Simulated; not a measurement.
CH3 on a (110) slab of TiO2 (P4_2/mnm (No. 136)), 6 planes, outer planes O (top) and O (bottom), 1 a cell of 38.5 Å², relaxed and still whole (its atoms last):

```
CELL_PARAMETERS angstrom
5.90853 0.00000 0.00000
0.00000 6.51694 0.00000
0.00000 0.00000 24.18097
ATOMIC_POSITIONS crystal
O 0.00000 0.00000 0.33084
O 0.50000 0.00000 0.33084
Ti 0.00000 0.50000 0.38356
Ti 0.50000 0.50000 0.38356
Ti 0.25000 0.00000 0.38356
Ti 0.75000 0.00000 0.38356
O 0.25000 0.30438 0.38356
O 0.75000 0.30438 0.38356
O 0.25000 0.69562 0.38356
O 0.75000 0.69562 0.38356
O 0.00000 0.00000 0.43628
O 0.50000 0.00000 0.43628
O 0.99997 0.50150 0.46316
O 0.50007 0.50020 0.46419
Ti 0.99997 0.00101 0.51113
Ti 0.49998 0.00286 0.51095
Ti 0.23969 0.50210 0.51994
Ti 0.75961 0.50211 0.51984
O 0.25161 0.81021 0.52574
O 0.74832 0.81026 0.52573
O 0.25066 0.19220 0.52487
O 0.74929 0.19220 0.52483
O 0.99982 0.50003 0.56826
O 0.50000 0.50239 0.57361
C 0.50021 0.59638 0.62639
H 0.49254 0.76482 0.62251
H 0.35142 0.54452 0.64982
H 0.65640 0.55504 0.64841
```

All numbers below come from DFT PBE+D3(BJ), scalar-relativistic, plane waves, PAW. Plane waves to 420 eV, a k mesh through Γ of 3×3×1 on the computed 28-atom cell and Gaussian smearing (0.05 eV); collinear spin. A dipole correction removes the field between periodic images along c.

It binds with 1.42 eV a molecule against the clean slab and the free molecule (no zero-point or thermal terms); its shortest contact is C–O 1.42 Å. Take first-order desorption with no barrier to adsorption, no reaction on the face and an assumed prefactor of 10^13 s⁻¹.

(1) How long does a molecule stay at 300 K?

(2) Where does its peak lie in a desorption experiment heated at 1 K/s?

(3) Is this physisorption or chemisorption?

The molecule may also break up before it leaves, which wasn't tried.

Results:

(1) τ = ν⁻¹·exp(E/k_BT) with k_BT = 0.0259 eV: E/k_BT = 54.9, so τ ≈ 7×10^10 s. It doesn't desorb at this temperature.

(2) The peak obeys E/(k_B·T_p²) = (ν/β)·exp(−E/k_BT_p). Solving gives T_p ≈ 504 K (E/k_BT_p = 32.7). An error of 0.1 eV in E moves it by about 36 K, and larger molecules have larger prefactors, which lowers it.

(3) The tightest contact, C–O 1.42 Å, is 1.00 times the sum of covalent radii, and deformation and lateral interaction add up to +1.34 eV. This is chemisorption.

Wall-clock times, where recorded: PBE+D3(BJ) cell relaxation (6 atoms), 6.3 s on 8 threads; PBE+D3(BJ) single point (3 runs, 4 to 28 atoms), 2.6 to 37 s each on 8 threads; PBE+D3(BJ) relaxation (4 runs, 4 to 28 atoms), 80 s to 9.3 min each on 1 to 8 threads. They ran on various Intel Xeon processors (where recorded). Launch command of the longest: `dft run input.yaml --threads 8 --pin off --max-ram 20480MiB --backend cpu --events-out ev --progress --plain --runs-dir out`. Each time covers all that its run computed. Some hosts were shared, and the program was a development build.
